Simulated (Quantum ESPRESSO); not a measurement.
## NiO2 under changes of volume

One of the cells (10.348 Å³/atom); the others are scaled copies at fixed shape and fractional positions:

```
Ni O
1.0
     2.43770   -1.40705    0.00000
     2.43770    1.40705    0.00000
    -1.60732    0.00000    4.52531
Ni O
1 2
Cartesian
  0.0000 0.0000 0.0000
  0.0413 0.0000 3.4800
  3.2268 0.0000 1.0453
```

- Program: Quantum ESPRESSO 7.5
- Functional: PBEsol
- Potentials or basis: GBRV 1.5 PBEsol
- Cutoff: 612 eV
- Density cutoff: 4898 eV
- k mesh: 9 × 9 × 5
- Occupations: fermi-dirac, width 0.05 eV
- Spin: collinear spin, ferromagnetic start
- Starting moments: [1.0, 0.0, 0.0] μB

```csv
volume (Å³/atom),energy over the lowest point (meV/atom),pressure (GPa),gap on the mesh (eV)
9.727,0.00,-6.8,0.91
9.934,11.01,-10.7,0.88
10.141,26.75,-14.1,0.86
10.348,?,?,?
10.555,70.19,-19.8,0.82
10.762,96.98,-22.1,0.80
10.969,126.61,-24.1,0.79
```

**Question.** What does the run at 10.348 Å³/atom give?

**Answer.** Energy over the lowest point 46.63 meV/atom; pressure -17.1 GPa; gap on the mesh 0.84 eV.

Worked out: A Birch-Murnaghan fit of order 3 (a polynomial in V^(-2/3)) to the other rows has no minimum within the range. It gives 46.64 meV/atom at 10.348 Å³/atom, against the run's 46.63, and -dE/dV = -16.9 GPa, against -17.1. A straight line through the other rows of the gap, of slope -1 eV per unit of ln V, gives 0.84 eV, against the run's 0.84.

Energies are extrapolated to zero smearing.

Caveats: an odd mesh through Γ misses points on the zone boundary, where band edges often lie.

Run times: 7 timed runs behind this (PBEsol single point; inputs of 3 atoms) needed 29 to 33 s of wall time each (median 31 s), on 2 MPI ranks of AMD EPYC 9R45 (Zen 5). Launch command: `OMP_NUM_THREADS=1 mpirun -n 2 pw.x -nk 2 -in pw.in > pw.out`. The hosts were shared with other jobs, which can slow a run.
